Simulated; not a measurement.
Runs of the program on HfTe2. Symmetry: P-3m1, No. 164, trigonal system. Conventional cell: a = 3.992 Å, b = 3.992 Å, c = 7.032 Å, α = 90.00°, β = 90.00°, γ = 120.00°. Hf (site symmetry -3m) is surrounded by 6 Te at 2.89 Å. Te (site symmetry 3m) has 3 Hf at 2.89 Å as nearest neighbours. The cell is a database's computed one.

```csv
task,level,k mesh,cutoff (eV),smearing,points for each segment of the path,atoms under strain,mesh quality,gap on the mesh (eV),pressure (GPa),largest force (eV/Å)
band structure,r2SCAN0,4 × 4 × 2,500,fermi-dirac 0.05 eV,4,-,coarse,0.91,0.8,(b)
single point,PBEsol,8 × 8 × 4,420,gaussian 0.1 eV,-,-,not flagged,none,-2.0,0.01
elastic constants,PBEsol,6 × 6 × 3,420,fermi-dirac 0.05 eV,-,clamped,not flagged,none,-2.0,0.01
band structure,RPBE,8 × 8 × 4,420,gaussian 0.01 eV,14,-,not flagged,none,2.4,0.32
single point,PBE,8 × 8 × 4,420,gaussian 0.05 eV,-,-,not flagged,none,(a),0.22
```

Alike in all rows: potentials or basis built-in PAW; no spin polarisation; cell as given.

Question: Estimate the missing entries.

Answer: (a) 0.7; (b) 0.11.

Caveats: some runs use coarse meshes; the PAW data sets come from PBE, with cores solved anew for the run's functional, which leaves a small shift of forces and pressure (some runs); this functional lacks dispersion, which binds the layers, so the pressure and a relaxed spacing across them are unreliable (some runs); spin-orbit coupling is left out, which moves the levels of the heavy elements (some runs); the thresholds are loose for stress (some runs); elastic constants of metals need much finer meshes, so these are rough (some runs).

A k mesh can miss the band edges, and the runs leave out spin-orbit coupling on Hf, Te.

A gap of «none» marks a metal or a gap under the smearing width.

Wall time of the runs with 3 atoms in the input: PBEsol single point, 7.2 s; PBE single point, 11 s; RPBE band structure, 21 s; PBEsol elastic-constant run, 67 s; r2SCAN0 band structure, 11 min. They ran on 2 threads of Intel Xeon at 2.5 GHz (Skylake/Cascade Lake). Launch command: `dft run input.yaml --threads 2 --pin off --max-ram 5632MiB --backend cpu --events-out ev --progress --plain --runs-dir out`. This isn't a like-for-like benchmark. The hosts were shared, and the program was a development build.
